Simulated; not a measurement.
The system is MnAu.

```
Au Mn
1.0
     3.18872    0.00000    0.00000
     0.00000    3.18872    0.00000
     0.00000    0.00000    3.30986
Au Mn
1 1
Cartesian
  0.0000 0.0000 0.0000
  1.5944 1.5944 1.6549
```

The cell comes from a database or a generator and needn't be the stable form of this composition.

Base run:

- Program: an electronic-structure code
- Functional: PBEsol
- Potentials or basis: all-electron LAPW, scalar-relativistic
- Cutoff: 248 eV (chosen from the basis error)
- Basis error allowed: 0.001 eV/atom
- k mesh: 8 × 8 × 8
- Occupations: fermi-dirac, width 0.05 eV
- Spin: collinear spin, ferromagnetic start
- Starting moments: [0.0, 4.0] μB
- Hubbard terms: Au d U = 6 eV, Mn d U = 6 eV

Its results: band gap on the k mesh none (metal or under the smearing width); pressure 8.4 GPa; net moment 4.79 μB per cell; site moments Au +0.02; Mn +4.65 μB.

The run is repeated on the same cell with these changes: hubbard terms from Au d U = 6 eV, Mn d U = 6 eV to Au d U = 4 eV, Mn d U = 4 eV. What comes out?

Band gap on the k mesh none (metal or under the smearing width); pressure 4.1 GPa; net moment 4.68 μB per cell; site moments Au +0.04; Mn +4.54 μB.

Caveats: the magnetic state may not be the lowest; U is the effective U less J, on atomic orbitals that reach past the spheres; the U is typed as a test and isn't derived for this compound.

Run times: of two timed runs behind this (inputs of 2 atoms), the shorter needed 39 s of wall time and the longer 41 s, on 2 threads of Arm Neoverse V2. Launch command: `dft run input.yaml --threads 2 --pin off --max-ram 6144MiB --backend cpu --events-out ev --progress --plain --runs-dir out`. The hosts were shared with other jobs. The program was a development build.
